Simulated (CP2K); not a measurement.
SiC (Moissanite 3C):

```xyz
2
Lattice="3.0816 0.0000 0.0000 1.5408 2.6687 0.0000 1.5408 0.8896 2.5161" Properties=species:S:1:pos:R:3 pbc="T T T"
Si    0.0000    0.0000    0.0000
C     4.6224    2.6687    1.8871
```

Base run:

| Property | Result |
| --- | --- |
| Program | CP2K 2026.2 |
| Functional | PBE |
| Potentials or basis | POTENTIAL_UZH Si GTH-PBE-q4, C GTH-PBE-q4; TZVP-MOLOPT-PBE-GTH basis |
| Density cutoff | 6123 eV |
| k mesh | 10 × 10 × 10 |
| Occupations | fermi-dirac, width 0.05 eV |
| Spin | no spin polarisation |

Its results: band gap on the k mesh 1.55 eV, indirect (least direct gap 4.73 eV); pressure 2.7 GPa.

**Question.** The run is repeated on the same cell with these changes: functional from PBE to PBEsol; occupations from fermi-dirac, width 0.05 eV to fermi-dirac, width 0.01 eV. What comes out?

**Answer.** Band gap on the k mesh 1.41 eV, indirect (least direct gap 4.62 eV); pressure 1.7 GPa.

Caveats: the basis of atomic orbitals isn't converged, which shifts pressures, moduli and gaps; the potentials were made for another functional, which shifts forces and pressure (some runs).

Not every run made on this cell is shown here.

Wall time of the runs with 2 atoms in the input: PBE single point, 59 s on one thread; PBEsol band structure, 75 s on 2 threads. They ran on Arm Neoverse V1. Launch command of the longer: `OMP_NUM_THREADS=2 cp2k.psmp -i sic_bands.inp -o sic_bands.out`. This isn't a like-for-like benchmark. The hosts were shared with other jobs.
